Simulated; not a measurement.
All numbers below come from an electronic-structure code, DFT PBE, scalar-relativistic, plane waves, PAW, and for the lanthanide a 4f-in-core norm-conserving potential. Settings: cutoff 690 eV, Γ-centred meshes spaced at most about 0.3 Å⁻¹, and about 0.25 Å⁻¹ or finer for metals (2π included), Gaussian smearing. No spin polarisation.

Temperature and zero-point effects are left out.

Question: Order these relaxed structures of TbZn by energy, lowest first, with the energy over the lowest of them.
A.

```xyz
2
Lattice="3.5191 0.0000 0.0000 -1.7596 3.0477 0.0000 0.0000 0.0000 4.6158" Properties=species:S:1:pos:R:3 pbc="T T T"
Tb    0.0000    0.0000    0.0000
Zn    0.0000    2.0318    2.3079
```

B.

```xyz
2
Lattice="1.8141 1.0474 4.4335 -1.8141 1.0474 4.4335 0.0000 -2.0947 4.4335" Properties=species:S:1:pos:R:3 pbc="T T T"
Tb    0.0000    0.0000    6.6502
Zn    0.0000    0.0000    0.0000
```

C.

```xyz
2
Lattice="3.5720 0.0000 0.0000 0.0000 3.5720 0.0000 0.0000 0.0000 3.5720" Properties=species:S:1:pos:R:3 pbc="T T T"
Tb    0.0000    0.0000    0.0000
Zn    1.7860    1.7860    1.7860
```

Answer: C (0 meV/atom), B (220 meV/atom), A (291 meV/atom). Forms: C caesium chloride type, Pm-3m; B CuPt (L1_1) type, R-3m; A P-6m2. Counting all near atoms (those within 1.25 times the shortest distance at each site; a plus sign parts nearer from farther groups): C has Tb 8+6, Zn 8+6; B has Tb 6+6, Zn 6+6; A has Tb 6+6, Zn 6+6. Origin: A and B, invented; C, reached from a cell as deposited in COD, among other starts.

Cells relaxed within their symmetry can be saddle points. Some structure types and database cells were kept out of the candidates from the start, so a known form may be missing.

The lanthanide is trivalent by construction, without f bands, f moments or other valences.
